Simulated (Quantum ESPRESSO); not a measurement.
A calculation with Quantum ESPRESSO 7.5 of NbB2 (ASE script, structure typed inline):

run.py

```python
import numpy as np
from ase.calculators.espresso import Espresso, EspressoProfile
from ase import Atoms

atoms = Atoms(['Nb', 'B', 'B'],
              cell=[[3.086, 0.0, 0.0], [-1.543, 2.6725543961, 0.0], [0.0, 0.0, 3.306]],
              scaled_positions=[[0.0, 0.0, 0.0], [0.6666666667, 0.3333333333, 0.5], [0.3333333333, 0.6666666667, 0.5]],
              pbc=True)

input_data = {
    'control': {'calculation': 'scf', 'prefix': 'pwscf', 'outdir': './tmp', 'tprnfor': True, 'tstress': True, 'disk_io': 'nowf'},
    'system': {'ecutwfc': 45.0, 'ecutrho': 360.0, 'nbnd': 16, 'occupations': 'smearing', 'smearing': 'fd', 'degauss': 0.00367493},
    'electrons': {'conv_thr': 6e-10, 'electron_maxstep': 120, 'mixing_beta': 0.5},
}
pseudopotentials = {'Nb': 'nb_pbesol_v1.uspp.F.UPF', 'B': 'b_pbesol_v1.4.uspp.F.UPF'}
profile = EspressoProfile(command='mpirun -n 2 pw.x -nk 2', pseudo_dir='pseudo')
dft = Espresso(profile=profile, input_data=input_data, pseudopotentials=pseudopotentials, kpts=(10, 10, 8), koffset=(0, 0, 0))
atoms.calc = dft

print(f'energy {atoms.get_potential_energy():.8f} eV')
print('forces (eV/A)')
print(np.round(atoms.get_forces(), 6))
print('stress (eV/A^3, Voigt)')
print(np.round(atoms.get_stress(), 8))
print(f'Fermi level {dft.get_fermi_level():.4f} eV')
```

Potentials or basis: GBRV 1.5 PBEsol.

Command:

```sh
$ OMP_NUM_THREADS=1 python run.py
```

Question: Write the same calculation in another form: native input, structure typed inline.

Answer: As run:

The input pw.in:

```
&CONTROL
  calculation = 'scf'
  prefix = 'pwscf'
  outdir = './tmp'
  pseudo_dir = './pseudo'
  tprnfor = .true.
  tstress = .true.
  disk_io = 'low'
/
&SYSTEM
  ibrav = 0
  celldm(1) = 8
  nat = 3
  ntyp = 2
  ecutwfc = 45
  ecutrho = 360
  nbnd = 16
  occupations = 'smearing'
  smearing = 'fd'
  degauss = 0.00367493
/
&ELECTRONS
  conv_thr = 6d-10
  electron_maxstep = 120
  mixing_beta = 0.5
/
ATOMIC_SPECIES
Nb    92.9064 nb_pbesol_v1.uspp.F.UPF
B     10.8100 b_pbesol_v1.4.uspp.F.UPF
CELL_PARAMETERS alat
  0.7289618525744   0.0000000000000   0.0000000000000
 -0.3644809262872   0.6312994827242   0.0000000000000
  0.0000000000000   0.0000000000000   0.7809293210016
ATOMIC_POSITIONS crystal
Nb     0.0000000000    0.0000000000    0.0000000000
B      0.6666666667    0.3333333333    0.5000000000
B      0.3333333333    0.6666666667    0.5000000000
K_POINTS automatic
10 10 8 0 0 0
```

File pp_density.in:

```
&INPUTPP
  prefix = 'pwscf'
  outdir = './tmp'
  filplot = 'density.dat'
  plot_num = 0
/
&PLOT
  nfile = 1
  filepp(1) = 'density.dat'
  iflag = 3
  output_format = 6
  fileout = 'density.cube'
/
```

pp_potential.in

```
&INPUTPP
  prefix = 'pwscf'
  outdir = './tmp'
  filplot = 'potential.dat'
  plot_num = 11
/
&PLOT
  nfile = 1
  filepp(1) = 'potential.dat'
  iflag = 3
  output_format = 6
  fileout = 'potential.cube'
/
```

Potentials or basis: GBRV 1.5 PBEsol.

The run is started by

```console
$ OMP_NUM_THREADS=1 mpirun -n 2 pw.x -nk 2 -in pw.in > pw.out
$ OMP_NUM_THREADS=1 mpirun -n 1 pp.x -in pp_density.in > pp_density.out
$ OMP_NUM_THREADS=1 mpirun -n 1 pp.x -in pp_potential.in > pp_potential.out
```

Both were run:

|  | ASE script, structure typed inline | native input, structure typed inline |
| --- | --- | --- |
| Pressure | 0.2 GPa | 0.2 GPa |
| Band gap on the k mesh | none (metal or under the smearing width) | none (metal or under the smearing width) |

Keys that steer only the numerical path or the files written may differ.

Of two timed runs behind this (PBEsol single point; inputs of 3 atoms), the shorter took 7.3 s of wall time and the longer 8.7 s, on 2 MPI ranks of Arm Neoverse V2. The hosts were shared, so the times are rough.
